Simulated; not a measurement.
# TaGa3 (I4/mmm) in the unnamed code: convergence with wavefunction cutoff

Aim: find how far wavefunction cutoff must go before the results for TaGa3 settle, at PBE. This setting moves, with any that are tied to it; all else stays.

Everything below comes from runs of the unnamed code. Logs are shortened: lines on timing, memory, paths and dates and some standing lists are left out, and cuts for length are marked.

### 1 The crystal as given

It takes space group I4/mmm (No. 139, tetragonal). Conventional cell: a = 3.790 Å, b = 3.790 Å, c = 8.940 Å, α = 90.00°, β = 90.00°, γ = 90.00°. Around Ta (site symmetry 4/mmm) lie 12 Ga at 2.68 to 2.93 Å. Around Ga (site symmetry -4m2) lie 8 Ga at 2.68 to 2.93 Å and 4 Ta at 2.93 Å. Around Ga (site symmetry 4/mmm) lie 4 Ta at 2.68 Å and 8 Ga at 2.93 Å.

### 2 With wavefunction cutoff 400 eV

Input file input.yaml:

```yaml
crystal:
  lattice:
    - [-1.895, 1.895, 4.47]
    - [1.895, -1.895, 4.47]
    - [1.895, 1.895, -4.47]
  atoms:
    - { symbol: Ta, position: [0.0, 0.0, 0.0] }
    - { symbol: Ga, position: [0.25, 0.75, 0.5] }
    - { symbol: Ga, position: [0.75, 0.25, 0.5] }
    - { symbol: Ga, position: [0.5, 0.5, 0.0] }
hamiltonian:
  xc: pbe
  pseudopotentials: { kind: paw, source: jth }
kpoints:
  mp_grid: { grid: [8, 8, 8] }
scf:
  occupations: { method: cold, width: 0.05 }
output:
  forces: true
  stress: true
  eigenvalues: true
basis:
  ecutwfc: "400 eV"
```

Potentials or basis: JTH PAW.

The run is started by

```
$ dft run input.yaml --threads 2 --pin off --max-ram 5632MiB --backend cpu --events-out ev --progress --plain --runs-dir out
```

The log of the run:

```text
Warning: basis.ecutwfc = 400 eV is below the records' recommended 3600 eV, and the density's cutoff is lower with it unless basis.ecutrho_ratio is high enough to keep the records' density cutoff: compare with a run at a higher cutoff
Warning: the checks of this Ta dataset prove no rule for summing its radial tables, as where they were carried onto another mesh than they were made on, and Gregory's rule is taken, under which a leading mesh point left out moves its sums only by what lay on the interval it spanned. That does not make them correct, and they differ from Quantum ESPRESSO's on this file; a re-export a fraction of a mesh step off can move them. hamiltonian.pseudopotentials.radial_quadrature: simpson_from_first_knot sums it by `pw.x`'s rule; on a PAW file no value gives `pw.x`'s numbers. What more to know: hamiltonian.pseudopotentials.radial_quadrature, in the input reference
Warning: the checks of this Ga dataset prove no rule for summing its radial tables, as where they were carried onto another mesh than they were made on, and Gregory's rule is taken, under which a leading mesh point left out moves its sums only by what lay on the interval it spanned. That does not make them correct, and they differ from Quantum ESPRESSO's on this file; a re-export a fraction of a mesh step off can move them. hamiltonian.pseudopotentials.radial_quadrature: simpson_from_first_knot sums it by `pw.x`'s rule; on a PAW file no value gives `pw.x`'s numbers. What more to know: hamiltonian.pseudopotentials.radial_quadrature, in the input reference
Warning: RAYON_NUM_THREADS=2 ignored (pool sized by the plan → 2); use --threads N
Engine: dft, x86_64-unknown-linux-gnu
Pseudopotentials: kind: paw
Pseudopotential: Ta, paw, valence charge 13, recommended cutoff 1290 eV (normal), Ta.paw
Pseudopotential: Ga, paw, valence charge 13, recommended cutoff 3600 eV (normal), Ga.paw
Functional definition: PBE
  parameter kappa = 0.804
  parameter beta = 0.06672455060314922
  exchange = pbe_x(kappa = kappa, mu = beta*pi^2/3)
  correlation = pbe_c(beta = beta)
Crystal: 4 atoms, lattice volume = 64.208 Å³
Basis set: ecut = 400 eV, 1171 PW (Γ), exchange–correlation on 72×72×72 points (8 copies of the dense FFT grid, shifted against one another)
Bands: 32, of which v1, the nominal top of the filled ones, is band 26 counted from 1 (25 counted from 0)
Symmetry: 16 space group operations
Space group: I4/mmm (ITA 139), of the structure as read, at distance tolerance 4.0e-5 Å
k-points: 59 of 512
Non-local potential: Ta, projectors of the file, l = 0: 2, l = 1: 2, l = 2: 2
Non-local potential: Ga, projectors of the file, l = 0: 2, l = 1: 2, l = 2: 2
PAW form: soft (Blöchl's): semilocal exchange-correlation on the pseudo side does not see the compensation charge
PAW one-centre angular grid: Ta, 590 points (default); XC on 126 of its mesh's 976 points in the sphere
PAW one-centre angular grid: Ga, 590 points (default); XC on 64 Gauss nodes
Initial density: superposition of atomic densities (chi_scale 0.1, normalization cell, long waves kept (reshape's long-wave potential 0.00 eV rms))
Initial wavefunctions: pseudopotential atomic-orbital guess
Functional: x = pbe(κ = 0.804, μ = 0.2195149727645171), c = pbe(β = 0.06672455060314922)
SCF iter   1: F=—  HF=-21238.195300 eV  |F-HF|=—  |Δ(HF+E_count)|=         —  Δρ=4.56e-2  dr2=2.42e0  ethr=3.10e-3  ⟨swp⟩=5.6  Hψ=8332  notcnv=0
preconditioner: auto → Kerker (q_TF=auto, 2.634 Å⁻¹)  [metal: Δε(μ)=0.051 eV  Ē_g=13.350 eV  σ=0.050 eV  W_gap=0.41  n_scr=14 (ndim 8)  ℏωp=30.7 eV  f_vac=0.000  D(μ)=1.38/eV (n_scr^D=10)]
SCF iter   2: F=—  HF=-21237.684540 eV  |F-HF|=—  |Δ(HF+E_count)|=   5.11e-1  S|Δr|=    0.00e0  Δρ=2.34e-2  dr2=5.26e-1  ethr=3.10e-3  ⟨swp⟩=3.0  Hψ=3899  notcnv=0  defer=89
preconditioner: auto → none  [insulator: Δε(μ)=0.037 eV  Ē_g=14.094 eV  σ=0.050 eV  W_gap=0.52  n_scr=14 (ndim 8)  ℏωp=30.7 eV  f_vac=0.000  D(μ)=0.76/eV (n_scr^D=2)  ε∞_Penn≈5.8]
SCF iter   3: F=—  HF=-21237.558292 eV  |F-HF|=—  |Δ(HF+E_count)|=   1.26e-1  S|Δr|=    0.00e0  Δρ=6.68e-3  dr2=2.80e-2  ethr=1.01e-3  ⟨swp⟩=2.0  Hψ=2478  notcnv=0  defer=89
SCF iter   4: F=—  HF=-21237.560185 eV  |F-HF|=—  |Δ(HF+E_count)|=   1.89e-3  S|Δr|=    0.00e0  Δρ=1.46e-3  dr2=2.31e-3  ethr=5.39e-5  ⟨swp⟩=2.1  Hψ=3594  notcnv=0  defer=86
SCF iter   5: F=—  HF=-21237.560402 eV  |F-HF|=—  |Δ(HF+E_count)|=   2.16e-4  S|Δr|=    0.00e0  Δρ=3.55e-4  dr2=1.03e-4  ethr=4.45e-6  ⟨swp⟩=2.0  Hψ=3084  notcnv=0  defer=27
automatic band count: iteration 5 solves 31 bands in place of 32: the levels show a gap, and the empty bands left out lie too high to hold charge; the band table lists the bands solved (type scf.n_extra_bands for more)
SCF iter   6: F=—  HF=-21237.560548 eV  |F-HF|=—  |Δ(HF+E_count)|=   1.46e-4  S|Δr|=    0.00e0  Δρ=7.86e-5  dr2=3.21e-6  ethr=1.97e-7  ⟨swp⟩=5.6  Hψ=5505  notcnv=0  defer=81
automatic band count: iteration 6 solves 32 bands in place of 31: the levels no longer show a gap clear of their residuals, so the SCF keeps every band
SCF iter   7: F=—  HF=-21237.560767 eV  |F-HF|=—  |Δ(HF+E_count)|=   2.19e-4  S|Δr|=    0.00e0  Δρ=1.65e-5  dr2=1.16e-7  ethr=6.17e-9  ⟨swp⟩=3.0  Hψ=3847  notcnv=0  defer=81
SCF iter   8: F=-21237.560774 eV  HF=-21237.560774 eV  |F-HF|=6.90e-8  |Δ(HF+E_count)|=   7.07e-6  S|Δr|=    0.00e0  Δρ=2.45e-6  dr2=2.30e-9  ethr=1.92e-10  ⟨swp⟩=9.0  Hψ=8351  notcnv=0
SCF 1 converged in 8 iterations: F = -21237.560774 eV  dr2 = 2.30e-9
SCF converged after 8 iterations
Stability not checked: this state was not tested for a lower state beside it, because cold or Methfessel-Paxton smearing, or corrected tetrahedra, fill the levels in a way that the test cannot read (fill_not_monotonic; see scf.lower_state_search)
Free energy (F): -21237.560774 eV
Harris-Foulkes:  -21237.560774 eV  (|F-HF|=6.90e-8)
Internal energy: -21237.560534 eV  (E = F + TS)
E sigma→0 (E₀):  -21237.560694 eV
Entropy (-TS):   -0.000239 eV (-0.060 meV/atom)
Fermi energy:    15.694906 eV
--- Per-component energies (eV) ---
  E_band       = -57.269696
  E_kinetic    = 569.544027
  E_local      = -4061.297924  (includes V_loc(G=0)·N_el)
  E_nonlocal   = -28.435141
  E_hartree    = 1808.779657
  E_xc         = -356.288115
  E_vxc        = -279.138070  (∫ρ·V_xc dr)
  E_paw        = -13602.317567  (= ΣΔE_a)
  E_vpaw       = 124.500145  (= ΣTr[D̂ρ^β])
  E_aug_tail   = -0.002812  (compensation charges beyond the density's cutoff)
  E_ewald      = -5567.542659
  E_smearing   = -0.000239  (= −TS)
  E_closure    = 0.000000  (closes the sum)
  Σ components = -21237.560774   (vs F -21237.560774, Δ=0.00e0)
--- Forces (eV/Å), atoms counted from 1 ---
  atom   1  Ta     0.00000000     0.00000000    -0.00000000
  atom   2  Ga     0.00000000     0.00000000     0.00000000
  atom   3  Ga     0.00000000     0.00000000     0.00000000
  atom   4  Ga    -0.00000000     0.00000000     0.00000000
  max |Σ_I F_I| component: 1.11e-16 eV/Å
--- Stress (GPa, compression-positive) ---
        2.464118       0.000000       0.000000
        0.000000       2.464118       0.000000
        0.000000       0.000000      -3.730867
  P = ⅓ Tr σ = 0.3991 GPa (3.991 kbar)
--- Band table (eV; the first three rows and the last of 59) ---
  k-point 0: bands = ["-52.7864", "-19.3261", "-19.3261", "-19.1782", "-0.0098", "0.1199", "0.1247", "0.2685", "0.2685", "0.2861", "0.2877", "0.2877", "0.3047", "0.3160", "0.5143", "0.5183", "0.5183", "0.5626", "0.7203", "3.4349", "10.1329", "11.7238", "12.9240", "13.3026", "13.3026", "15.2866", "16.2179", "17.0771", "17.0771", "18.9559", "19.0205", "19.6892"]
  k-point 1: bands = ["-52.7860", "-19.3345", "-19.3326", "-19.1769", "0.0294", "0.1544", "0.1557", "0.2602", "0.2613", "0.2709", "0.2967", "0.3078", "0.3386", "0.3434", "0.4837", "0.4915", "0.5216", "0.5391", "0.6665", "3.8039", "10.4281", "11.4801", "11.9412", "12.6819", "13.5181", "14.1822", "16.9980", "17.4955", "17.7181", "17.8985", "18.7289", "19.9908"]
  k-point 2: bands = ["-52.7855", "-19.3535", "-19.3495", "-19.1742", "0.0889", "0.1811", "0.2252", "0.2413", "0.2799", "0.2890", "0.3283", "0.3340", "0.3776", "0.3912", "0.4050", "0.4239", "0.4834", "0.5029", "0.6103", "4.8794", "10.5066", "10.7589", "11.1660", "12.3204", "12.6200", "13.5156", "16.8523", "17.7467", "17.8784", "18.3558", "18.3860", "19.6396"]
  k-point 58: bands = ["-52.7863", "-19.3262", "-19.3262", "-19.1810", "0.0063", "0.0408", "0.1090", "0.1090", "0.2172", "0.2217", "0.2708", "0.3075", "0.4825", "0.4825", "0.4846", "0.4846", "0.5613", "0.5828", "0.7203", "5.2595", "5.7936", "12.2044", "13.9237", "13.9237", "14.1855", "15.8148", "15.8148", "16.2479", "18.5424", "19.4412", "20.1160", "20.1770"]
```

It took 2.5 s on 2 threads of Intel Xeon Platinum 8375C at 2.90GHz (Ice Lake), shared host; peak memory 0.42 GiB.

What came out:

```yaml
Free_energy: -21237.5608 eV
Pressure: 0.4 GPa
Band_gap_on_the_k_mesh: none (metal or under the smearing width)
```

### 3 With wavefunction cutoff 500 eV

input.yaml, as its differences from that of step 2:

```diff
@@ -22,2 +22,2 @@
 basis:
-  ecutwfc: "400 eV"
+  ecutwfc: "500 eV"
```

Potentials or basis: JTH PAW.

The run is started by

```
$ dft run input.yaml --threads 2 --pin off --max-ram 5632MiB --backend cpu --events-out ev --progress --plain --runs-dir out
```

Wall time 3.2 s (2 threads of Intel Xeon Platinum 8375C at 2.90GHz (Ice Lake), shared host); peak memory 0.47 GiB.

What came out:

```yaml
Free_energy: -21237.6177 eV
Pressure: 0.4 GPa
Band_gap_on_the_k_mesh: none (metal or under the smearing width)
```

### 4 With wavefunction cutoff 600 eV

input.yaml, as its differences from that of step 3:

```diff
@@ -22,2 +22,2 @@
 basis:
-  ecutwfc: "500 eV"
+  ecutwfc: "600 eV"
```

The run is started by

```
$ dft run input.yaml --threads 2 --pin off --max-ram 5632MiB --backend cpu --events-out ev --progress --plain --runs-dir out
```

Wall time 3.5 s (2 threads of Intel Xeon Platinum 8375C at 2.90GHz (Ice Lake), shared host); peak memory 0.52 GiB.

Results:

* Free energy: -21237.6349 eV
* Pressure: 0.4 GPa
* Band gap on the k mesh: none (metal or under the smearing width)

### 5 With wavefunction cutoff 700 eV

input.yaml, as its differences from that of step 4:

```diff
@@ -22,2 +22,2 @@
 basis:
-  ecutwfc: "600 eV"
+  ecutwfc: "700 eV"
```

The run is started by

```
$ dft run input.yaml --threads 2 --pin off --max-ram 5632MiB --backend cpu --events-out ev --progress --plain --runs-dir out
```

Wall time 4.4 s (2 threads of Intel Xeon Platinum 8375C at 2.90GHz (Ice Lake), shared host); peak memory 0.55 GiB.

What came out:

```yaml
Free_energy: -21237.6528 eV
Pressure: 0.4 GPa
Band_gap_on_the_k_mesh: none (metal or under the smearing width)
```

### 6 With wavefunction cutoff 850 eV

input.yaml, as its differences from that of step 5:

```diff
@@ -22,2 +22,2 @@
 basis:
-  ecutwfc: "700 eV"
+  ecutwfc: "850 eV"
```

Potentials or basis: JTH PAW.

The run is started by

```
$ dft run input.yaml --threads 2 --pin off --max-ram 5632MiB --backend cpu --events-out ev --progress --plain --runs-dir out
```

Wall time 6.1 s (2 threads of Intel Xeon Platinum 8375C at 2.90GHz (Ice Lake), shared host); peak memory 0.6 GiB.

The run converged. Its results:

- Free energy: -21237.6601 eV
- Pressure: 0.4 GPa
- Band gap on the k mesh: none (metal or under the smearing width)

### 7 With wavefunction cutoff 1000 eV

input.yaml, as its differences from that of step 6:

```diff
@@ -22,2 +22,2 @@
 basis:
-  ecutwfc: "850 eV"
+  ecutwfc: "1000 eV"
```

The run is started by

```
$ dft run input.yaml --threads 2 --pin off --max-ram 5632MiB --backend cpu --events-out ev --progress --plain --runs-dir out
```

Wall time 7 s (2 threads of Intel Xeon Platinum 8375C at 2.90GHz (Ice Lake), shared host); peak memory 0.71 GiB.

The run converged. Its results:

| Property | Result |
| --- | --- |
| Free energy | -21237.6681 eV |
| Pressure | 0.4 GPa |
| Band gap on the k mesh | none (metal or under the smearing width) |

### 8 With wavefunction cutoff 1200 eV

input.yaml, as its differences from that of step 7:

```diff
@@ -22,2 +22,2 @@
 basis:
-  ecutwfc: "1000 eV"
+  ecutwfc: "1200 eV"
```

The run is started by

```
$ dft run input.yaml --threads 2 --pin off --max-ram 5632MiB --backend cpu --events-out ev --progress --plain --runs-dir out
```

Wall time 9.8 s (2 threads of Intel Xeon Platinum 8375C at 2.90GHz (Ice Lake), shared host); peak memory 0.84 GiB.

The run converged. Its results:

```yaml
Free_energy: -21237.6725 eV
Pressure: 0.4 GPa
Band_gap_on_the_k_mesh: none (metal or under the smearing width)
```

### 9 With wavefunction cutoff 1400 eV

input.yaml, as its differences from that of step 8:

```diff
@@ -22,2 +22,2 @@
 basis:
-  ecutwfc: "1200 eV"
+  ecutwfc: "1400 eV"
```

Potentials or basis: JTH PAW.

The run is started by

```
$ dft run input.yaml --threads 2 --pin off --max-ram 5632MiB --backend cpu --events-out ev --progress --plain --runs-dir out
```

It took 13 s on 2 threads of Intel Xeon Platinum 8375C at 2.90GHz (Ice Lake), shared host; peak memory 0.97 GiB.

Results (log left out):

```
Free energy            : -21237.6819 eV
Pressure               : 0.4 GPa
Band gap on the k mesh : none (metal or under the smearing width)
```

### 10 With wavefunction cutoff 1700 eV

input.yaml, as its differences from that of step 9:

```diff
@@ -22,2 +22,2 @@
 basis:
-  ecutwfc: "1400 eV"
+  ecutwfc: "1700 eV"
```

The run is started by

```
$ dft run input.yaml --threads 2 --pin off --max-ram 5632MiB --backend cpu --events-out ev --progress --plain --runs-dir out
```

It took 18 s on 2 threads of Intel Xeon Platinum 8375C at 2.90GHz (Ice Lake), shared host; peak memory 1.1 GiB.

It converged, with:

- Free energy: -21237.6927 eV
- Pressure: 0.4 GPa
- Band gap on the k mesh: none (metal or under the smearing width)

### 11 The series at a glance

```csv
wavefunction cutoff,"energy less the tightest run, at zero smearing (meV/atom)",SCF cycles,CPU time (s),peak memory (GiB)
400 eV,32.97,8,4.9,0.42
500 eV,18.73,8,6.3,0.47
600 eV,14.45,8,6.8,0.52
700 eV,9.96,8,8.4,0.55
850 eV,8.13,8,12,0.6
1000 eV,6.13,8,14,0.71
1200 eV,5.03,8,19,0.84
1400 eV,2.69,8,25,0.97
1700 eV,0.00,8,36,1.1
```

Not settled before the last step: the energy (to 1 meV/atom). The tightest run that finished is the yardstick and may itself not be fully converged.

Caveats: the cutoff lies under the one recommended for these potentials.
